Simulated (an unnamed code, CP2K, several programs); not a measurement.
Energy against volume for Cs2PdCl4 (started from an entry of an open crystallographic database), at fixed shape and fractional coordinates, computed by several methods (PBE and r2SCAN, where shown, with plane waves in the unnamed code); the cell shown is that of r2SCAN. With free coordinates or axes held, a curve is too stiff, and on another method's shape its minimum isn't the method's own volume. The symmetry is P4/mmm (No. 123, tetragonal); a = 7.515 Å, c = 4.657 Å in the conventional setting, 37.57 Å³ an atom. Cs has 8 Cl at 3.55 Å; Pd has 4 Cl at 2.32 Å; Cl has 1 Pd at 2.32 Å and 4 Cs at 3.55 Å. The values are computed, spin-unpolarised, and not measurements. Energies count from each curve's lowest point; fits are third-order Birch-Murnaghan.

```cif
data_structure
_symmetry_space_group_name_H-M 'P4/mmm'
_symmetry_Int_Tables_number 123
_cell_length_a 7.5154
_cell_length_b 7.5154
_cell_length_c 4.6568
_cell_angle_alpha 90.000
_cell_angle_beta 90.000
_cell_angle_gamma 90.000
_cell_volume 263.02
loop_
_atom_site_label
_atom_site_type_symbol
_atom_site_symmetry_multiplicity
_atom_site_Wyckoff_symbol
_atom_site_fract_x
_atom_site_fract_y
_atom_site_fract_z
_atom_site_occupancy
Cs1 Cs 2 e 0.00000 0.50000 0.50000 1
Pd1 Pd 1 a 0.00000 0.00000 0.00000 1
Cl1 Cl 4 j 0.21856 0.21856 0.00000 1
```

Task: PBE/DZVP (CP2K), on the shape of the cell shown, gives
```
V (Å³/atom)  E (meV/atom)
     33.065         87.97
     35.319         28.84
     37.574          2.81
     39.828          0.00
     42.083         13.50
```
What equilibrium volume and bulk modulus follow?

Result: V₀ = 39.00 Å³ an atom and B₀ = 23 GPa.

Task: PBE, on the shape of its own relaxed cell, gives

| V (Å³/atom) | E (meV/atom) |
| --- | --- |
| 37.010 | 10.96 |
| 38.191 | 2.57 |
| 39.372 | 0.00 |
| 40.554 | 2.27 |
| 41.735 | 8.58 |

What equilibrium volume and bulk modulus follow?

Result: V₀ = 39.37 Å³ an atom and B₀ = 22 GPa.

r2SCAN, on the shape of its own relaxed cell:
```csv
V (Å³/atom),E (meV/atom)
35.319,12.78
36.447,3.13
37.574,0.00
38.701,2.31
39.828,9.16
```
V₀ = 37.62 Å³ an atom and B₀ = 26 GPa.

PBE/SZV (CP2K), on the shape of the cell shown:
```csv
V (Å³/atom),E (meV/atom)
33.065,266.28
35.319,143.76
37.574,66.58
39.828,21.72
42.083,0.00
```
The lowest point is an end point, so the minimum isn't bracketed.

light PBE (260 eV, its own mesh), on the shape of the cell shown:
```csv
V (Å³/atom),E (meV/atom)
34.568,45.84
36.071,22.85
37.574,3.49
39.077,0.00
40.580,7.85
42.083,12.37
```
The points scatter about a smooth fit, as a low cutoff and a light mesh can make them, so no fit is quoted.

Wall-clock times with 7 atoms in the input, where recorded: PBE single point in the unnamed code (11 runs), 1.1 to 7.1 s each; r2SCAN single point in the unnamed code (5 runs), 15 to 17 s each. They ran on 2 threads of Arm Neoverse V2. The hosts were shared, and the unnamed code was a development build.
